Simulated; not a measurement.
The system is Si.

```xyz
1
Lattice="-1.6269 1.6269 1.3203 1.6269 -1.6269 1.3203 1.6269 1.6269 -1.3203" Properties=species:S:1:pos:R:3 pbc="T T T"
Si    0.0000    0.0000    0.0000
```

This isn't the form of Si at room conditions, which is diamond.

Program: an electronic-structure code. Alike in all runs: potentials or basis built-in PAW; no spin polarisation; cell as given; k mesh 7 × 7 × 7; smearing fermi-dirac 0.05 eV; the mesh is coarse, so values aren't converged.

Q: Order these runs on this cell by their pressure, lowest first.
A. level r2SCANh; cutoff (eV) 500
B. level B3LYP; cutoff (eV) 420
C. level HSE06; cutoff (eV) 420; points for each segment of the path 4
D. level r2SCAN50; cutoff (eV) 500

A: D (-2.2 GPa), A (-0.5 GPa), C (1.6 GPa), B (9.2 GPa).

Caveats: all runs use coarse meshes; the PAW data sets come from PBE, with cores solved anew for the run's functional, which leaves a small shift of forces and pressure; the thresholds are loose for stress.

Timing: 4 timed runs behind this took 9.2 to 35 s of wall time each, on one NVIDIA H100 GPU, with 2 threads of AMD EPYC 7R13 (Zen 3). Of these: B3LYP single point, 9.2 s; r2SCANh single point, 35 s. This isn't a like-for-like benchmark. The hosts were shared, and the program was a development build.
